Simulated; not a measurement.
# Mo2SeS3 (P3m1): relaxation of cell and atoms with BLYP+U

Aim: the relaxation of cell and atoms of Mo2SeS3 with BLYP+U.

Program: an electronic-structure code. These are calculated values, not measurements. Logs are shortened: lines on timing, memory, paths and dates and some standing lists are left out, and cuts for length are marked.

## (1) The structure

Symmetry: P3m1, No. 156, trigonal system. Conventional cell: a = 3.217 Å, b = 3.217 Å, c = 13.092 Å, α = 90.00°, β = 90.00°, γ = 120.00°. Around Mo (site symmetry 3m) lie 3 S at 2.41 Å and 3 Se at 2.52 Å. Around Mo (site symmetry 3m) lie 6 S at 2.41 Å. Se (site symmetry 3m) is surrounded by 3 Mo at 2.52 Å. S (site symmetry 3m) has 3 Mo at 2.41 Å as nearest neighbours. Around S (site symmetry 3m) lie 3 Mo at 2.41 Å. S (site symmetry 3m) is surrounded by 3 Mo at 2.41 Å.

The cell comes from a database or a generator and needn't be the stable form of this composition.

## (2) Relaxation of cell and atoms, BLYP+U

Input file run.py:

```python
import json

import ase.io
import numpy as np
from ase.calculators.calculator import CalculationFailed, Calculator
from ase.stress import full_3x3_to_voigt_6_stress
from ase.units import GPa
from ase.optimize import BFGS
from ase.filters import FrechetCellFilter

import dft as az

class DftCalculator(Calculator):
    implemented_properties = ["energy", "free_energy", "forces", "stress", "magmom"]

    def calculate(self, atoms, properties, system_changes):
        super().calculate(atoms, properties, system_changes)
        structure = atoms.copy()
        structure.set_constraint()
        structure.set_momenta(None)
        structure.set_masses(None)
        outcome = (
            az.Crystal.from_ase(structure)
            .calculation()
            .basis(xc_grid=2)
            .kpoints(8, 8, 2)
            .functional("blyp")
            .pseudopotentials(kind="paw", core="large")
            .hubbard(double_counting="fll")
            .hubbard("Mo", "d", u_eff=1.0)
            .scf(tolerance=2e-10)
            .occupations(method="cold", width=0.3)
            .forces()
            .stress()
            .run(threads=2)
        )
        if not outcome.report["converged"]:
            raise CalculationFailed("SCF not converged")
        report = outcome.report
        self.results = {
            "free_energy": report["lagrangian_ev"],
            "energy": report["lagrangian_ev"],
            "forces": np.array(report["forces_ev_ang"]),
            "stress": -GPa * full_3x3_to_voigt_6_stress(report["stress_gpa"]),
            "magmom": report["magnetization_mub"],
        }

np.set_printoptions(precision=5, suppress=True, linewidth=110)
atoms = ase.io.read("Mo2SeS3.xyz")
atoms.calc = DftCalculator()
BFGS(FrechetCellFilter(atoms)).run(fmax=0.05, steps=30)
print(f"final energy {atoms.get_potential_energy():.6f} eV, volume {atoms.get_volume() / len(atoms):.4f} A^3/atom")
print("stress (GPa)", atoms.get_stress() / GPa)
print("cell (A)", atoms.cell[:], "scaled positions", atoms.get_scaled_positions(wrap=False), sep="\n")
```

Input file Mo2SeS3.xyz:

```xyz
6
Lattice="3.2172830351 0.0000000000 0.0000000000 -1.6086415176 2.7862488396 0.0000000000 0.0000000000 0.0000000000 13.0915656500" Properties=species:S:1:pos:R:3 pbc="T T T"
Mo     0.0000000000      0.0000000000      3.3610021005
Mo    -0.0000000002      1.8574992265      9.7887631520
Se    -0.0000000002      1.8574992265      1.6582621458
S     -0.0000000002      1.8574992265      4.8900409365
S      0.0000000000      0.0000000000      8.2465963557
S      0.0000000000      0.0000000000     11.3300321286
```

Potentials or basis: built-in PAW large core.

Started as:

```sh
python run.py
```

What it wrote:

```text
DeckWarning: basis.ecutwfc = 420 eV, auto-derived from the records' recommended cutoffs: set by Mo (normal level)
DeckWarning: the run uses datasets of another core than the elements' own (`hamiltonian.pseudopotentials.core`, or a label behind a path under `paw` there): Se's Se.paw#standard-large-core (a large core, 6 electrons in the bands). Numbers of electrons, counts and indices of bands, typed occupations and a Hubbard U are of these, and total energies, energy levels and electrostatic potential [...]
PlacementWarning: RAYON_NUM_THREADS=2 ignored (pool sized by the plan → 2); use plan(threads=…)
      Step          Energy          fmax
BFGS:    0   -15249.317162        1.003014
BFGS:    1   -15249.369551        0.832869
BFGS:    2   -15249.436057        0.406122
BFGS:    3   -15249.447111        0.337452
BFGS:    4   -15249.480268        0.400158
BFGS:    5   -15249.495610        0.274384
[... 18 lines left out ...]
BFGS:   24   -15249.609581        0.080932
BFGS:   25   -15249.609817        0.036903
final energy -15249.609817 eV, volume 32.9243 A^3/atom
stress (GPa) [-0.00855 -0.00855 -0.10291  0.       0.      -0.     ]
cell (A)
[[ 3.29934 -0.      -0.     ]
 [-1.64967  2.85731 -0.     ]
 [ 0.      -0.      20.95478]]
scaled positions
[[-0.      -0.       0.25824]
 [ 0.33333  0.66667  0.74461]
 [ 0.33333  0.66667  0.17625]
 [ 0.33333  0.66667  0.33169]
 [-0.      -0.       0.67048]
 [-0.       0.       0.81873]]
```

Wall time 6.6 min (2 threads of Intel Xeon Platinum 8259CL at 2.50GHz (Skylake/Cascade Lake), shared host); peak memory 0.7 GiB.

These settings aren't checked as converged (typed here: hamiltonian.hubbard = {"sites": [{"species": "Mo", "l": "d", "u_eff": 1.0}], "double_counting": "fll"}; scf.occupations.method = cold; scf.occupations.width = 0.3): the numbers below hold their error.

Results:

| Quantity | Value |
| --- | --- |
| Free energy | -15249.6098 eV |
| Relaxed volume | 32.92 Å³/atom |
| Relaxed cell | a = 3.299 Å, b = 3.299 Å, c = 20.955 Å, α = 90.00°, β = 90.00°, γ = 120.00° |
| Space group after relaxing (to 0.05 Å) | P3m1 (No. 156) |
| Energy gained by relaxing | 48.8 meV/atom |
| Ionic steps | 26 |
| Pressure after relaxing | 0.0 GPa |
| Largest force after relaxing | 0.023 eV/Å |
| Band gap on the k mesh | 1.03 eV |

Caveat: the potentials were made for another functional, which shifts forces and pressure; the volume moved by over 15 %; this set keeps more shells in the core, which shifts pressures and gaps; this functional lacks dispersion, which binds the layers, so the pressure and a relaxed spacing across them are unreliable, and here the layers came unbound.
